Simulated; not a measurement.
YN: the effect of functional

YN:

```xyz
2
Lattice="0.0000 2.6480 2.6480 2.6480 0.0000 2.6480 2.6480 2.6480 0.0000" Properties=species:S:1:pos:R:3 pbc="T T T"
Y     0.0000    0.0000    0.0000
N     1.3240    1.3240    1.3240
```

The cell comes from a database or a generator and needn't be the stable form of this composition.

Alike in all runs:

| Quantity | Value |
| --- | --- |
| Program | unnamed code |
| Task | single point |
| Potentials or basis | all-electron PAW datasets made for the crystal |
| k mesh | 6 × 6 × 6 |
| Occupations | fermi-dirac, width 0.05 eV |
| Spin | no spin polarisation |

**Question.** One run gave: gap on the mesh 3.02 eV; pressure -2.8 GPa. Which functional did it use?
A. PBE0
B. HSE06
C. PBE

**Answer.** B.

| functional | cutoff | gap on the mesh (eV) | pressure (GPa) |
| --- | --- | --- | --- |
| PBE | 280 eV (chosen from the basis error) | 2.04 | -1.1 |
| HSE06 | 310 eV (chosen from the basis error) | 3.02 | -2.8 |
| PBE0 | 310 eV (chosen from the basis error) | 3.70 | -2.7 |

A k mesh can miss the band edges.

Wall times with 2 atoms in the input: PBE single point, 4.2 s; PBE0 single point, 3.3 min; HSE06 single point, 3.6 min. They ran on one thread of Arm Neoverse V1. This isn't a like-for-like benchmark. The hosts were shared, and the program was a development build.
